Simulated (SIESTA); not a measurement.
# TiPd: equation of state with PBEsol

Crystal: TiPd.

```
Pd Ti
1.0
     2.78078    0.00000    0.00000
     0.00000    4.55759    0.00000
    -0.25839    0.00000    4.88431
Pd Ti
2 2
Cartesian
  1.3756 1.1394 0.9010
  1.1468 3.4182 3.9833
  2.4741 1.1394 3.4206
  0.0483 3.4182 1.4637
```

The cell comes from a database or a generator and needn't be the stable form of this composition.

```yaml
Program: SIESTA 5.4.2
Task: equation of state
Functional: PBEsol
Potentials_or_basis: PseudoDojo 0.4 standard (PBEsol files)
Basis: DZP (energy shift 0.003 Ry; two zetas on semicore shells)
Grid_cutoff: 800 Ry
Energy_shift: 0.003 Ry
k_mesh: 10 × 6 × 6
Occupations: fermi-dirac, width 0.05 eV
Spin: no spin polarisation
```

```json
{
 "Equilibrium volume": "15.13 Å³/atom",
 "Bulk modulus at fixed shape and positions": "177 GPa",
 "Pressure derivative of the bulk modulus": "5.1"
}
```

Energy against volume, from the lowest point:
```
volume (Å³/atom)  energy (meV/atom)
          14.547              13.38
          14.856               2.82
          15.166               0.00
          15.476               4.25
          15.785              14.47
          16.095              30.03
          16.404              50.48
```

All runs of the series together: 20 min on 1 thread of Intel(R) Xeon(R) Platinum 8488C (Sapphire Rapids), on a shared host.

Caveat: the cell was scaled at fixed shape and fractional positions, which overstates the stiffness of a crystal with free parameters, most of all of layers and chains; the basis of atomic orbitals isn't converged, which shifts pressures, moduli and gaps.
